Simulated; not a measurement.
**Point defect: Si on a Ga site in GaAs**

The calculation used DFT LDA, scalar-relativistic, plane waves, PAW. Run with 420 eV cutoff, 2×2×2 k-mesh, Gaussian smearing of 0.02 eV, collinear spin in charge 0 alone.

Host crystal, relaxed:

```
CELL_PARAMETERS angstrom
0.00000 2.80169 2.80169
2.80169 0.00000 2.80169
2.80169 2.80169 0.00000
ATOMIC_POSITIONS crystal
Ga 0.00000 0.00000 0.00000
As 0.75000 0.75000 0.75000
```

Supercell of 54 atoms, rows in host cell vectors: 0 3 0; 0 0 3; 3 0 0. Atoms relax at the host's cell from a start displaced at random by 0.06 Å near the defect, so other minima may exist. The cell is small, so energies carry finite-size errors of tenths of an eV. The host's Kohn–Sham gap is 0.49 eV. Charged cells are corrected for image charges with the computed static dielectric tensor (mean 15.8) and aligned with the host's potential at far atoms (alignment terms reach 0.03 eV; the program doubts the alignment in some charges, where it is up to 0.03 eV). No band-filling term is added, and the Fermi level counts from the host's valence band top.

Starting moments were lost in some runs.

Defect: Si on a Ga site at (0.000, 0.000, 0.000) of the host cell.

(1) Does the neutral defect carry a moment, and how do its surroundings relax?

(2) Charges +1, 0 were computed. Which is stable where in the gap?

## Answers

(1) It adds no moment. The nearest neighbours before are 4 As at 2.43 Å; after relaxation the atoms near the site are 4 As at 2.39 Å; the largest move is 0.04 Å.

(2) Among the charges computed the stable one is +1 at the valence band top and stays so across the gap. In charge 0 the extra carrier would gain by moving to a band edge of the host, so it isn't bound in the gap. In charge 0 the cell has partly filled bands: a level of the defect may be part filled, the carrier may sit in the host's bands, or levels may cross between the k points, so transitions that involve it are doubtful. Levels between neighbouring charges: (+1/0) 0.58 eV.

Cost: 3 runs of about 3.4 core-hours in all, on Intel Xeon Processor @ 2.50GHz (Skylake/Cascade Lake) (shared hosts).